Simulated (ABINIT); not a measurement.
Runs of ABINIT 10.8.3 (patched build) on AlAs. It takes space group F-43m (No. 216, cubic). The conventional cell has a = 5.661 Å, b = 5.661 Å, c = 5.661 Å, α = 90.00°, β = 90.00°, γ = 90.00°. As (site symmetry -43m) has 4 Al at 2.45 Å as nearest neighbours. Al (site symmetry -43m) has 4 As at 2.45 Å as nearest neighbours. 

```tsv
task	level	potentials or basis	k mesh	cutoff (eV)	smearing	share of exact exchange	most SCF steps	thinning of the exchange mesh (fockdownsampling)	dielectric constant that sets the share	stop of the response cycle (tolvrs)	gap on the mesh (eV)	pressure (GPa)
single point	HSE06	SG15 NC PBE v1.2	6 × 6 × 6	816	fermi-dirac 0.05 eV	0.25	60	2 × 2 × 2	-	-	2.16	-
single point	HSE06	SG15 NC PBE v1.2	6 × 6 × 6	816	fermi-dirac 0.05 eV	0.35	60	2 × 2 × 2	-	-	(a)	-
single point	PBE-EpsX	SPMS NC PBE v1.0	6 × 6 × 6	816	fixed	-	60	2 × 2 × 2	9.62163	-	(b)	-
single point	PBE	PseudoDojo NC SR PBE v0.4.1 standard	6 × 6 × 6	1088	fermi-dirac 0.05 eV	-	-	-	-	-	1.44	2.5
dielectric tensor	PBE	PseudoDojo NC SR PBE v0.4.1 standard	4 × 4 × 4, with 4 shifts	1088	fixed	-	-	-	-	1e-10	-	2.4
single point	HSE06	SG15 NC PBE v1.2	6 × 6 × 6	816	fermi-dirac 0.05 eV	0.5	60	2 × 2 × 2	-	-	(c)	-
single point	HSE06	SG15 NC PBE v1.2	6 × 6 × 6	816	fermi-dirac 0.05 eV	0.05	60	2 × 2 × 2	-	-	1.60	-
single point	HSE06	SG15 NC PBE v1.2	6 × 6 × 6	816	fermi-dirac 0.05 eV	0.15	60	2 × 2 × 2	-	-	1.88	-
```

Alike in all rows: no spin polarisation; cell as given.

Problem. Estimate the missing entries.

Solution. (a) 2.45; (b) 2.11; (c) 2.89.

Caveats: exact exchange is summed on a coarse mesh, which widens gaps by tenths of an eV (some runs); the potentials were made for another functional, which shifts forces and pressure (some runs); Libxc's HSE differs a little from that of other programs (some runs).

A k mesh can miss the band edges, and the runs leave out spin-orbit coupling on As.

The runs don't all hold the same shells in valence.

Run times: 8 timed runs behind this (inputs of 2 atoms) took 8.8 s to 11 min of wall time each (median 7.8 min), on 4 MPI ranks of Arm Neoverse V1 or Arm Neoverse V2. For example: PBE single point, 8.8 s; PBE-EpsX single point, 8.5 min; HSE06 single point (5 runs), 5.7 to 11 min each. Launch command of the longest: `mpirun --bind-to none -np 4 abinit run.abi > log 2>&1`. Each time covers all that its run computed. The hosts were shared with other jobs, which can slow a run.
